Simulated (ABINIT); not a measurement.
SnS2 (Berndtite-2T):

```
CELL_PARAMETERS angstrom
3.63900 0.00000 0.00000
-1.81950 3.15147 0.00000
0.00000 0.00000 5.86800
ATOMIC_POSITIONS crystal
Sn 0.00000 0.00000 0.00000
S 0.66667 0.33333 0.75000
S 0.33333 0.66667 0.25000
```

Base run:

* Program: ABINIT 10.8.3 (patched build)
* Functional: HSE06
* Potentials or basis: SPMS NC PBE v1.0
* Cutoff: 490 eV
* k mesh: 6 × 6 × 4
* Occupations: fixed
* Spin: no spin polarisation

Its results: band gap on the k mesh 2.21 eV, indirect (least direct gap 2.58 eV); pressure 0.2 GPa; largest force 0.250 eV/Å.

Question: The run is repeated on the same cell with these changes: functional from HSE06 to PBE. What comes out?

Answer: Band gap on the k mesh 1.42 eV, indirect (least direct gap 1.91 eV); pressure 4.0 GPa; largest force 0.262 eV/Å.

HSE06 gives the wider gap, since exact exchange removes part of the self-interaction.

Caveats: spin-orbit coupling is left out, which moves the levels of the heavy elements; this functional lacks dispersion, which binds the layers, so the pressure and a relaxed spacing across them are unreliable; Libxc's HSE differs a little from that of other programs (some runs); the potentials were made for another functional, which shifts forces and pressure (some runs).

A k mesh can miss the band edges.

Wall time of the runs with 3 atoms in the input: PBE single point, 7 s on 8 MPI ranks of Intel Xeon Platinum 8375C (Ice Lake); HSE06 single point, 17 min on 8 MPI ranks of Intel Xeon 6975P-C (Granite Rapids). Launch command: `mpirun --bind-to none -np 8 abinit run.abi > log 2>&1`. This isn't a like-for-like benchmark. The hosts were shared, so the times are rough.
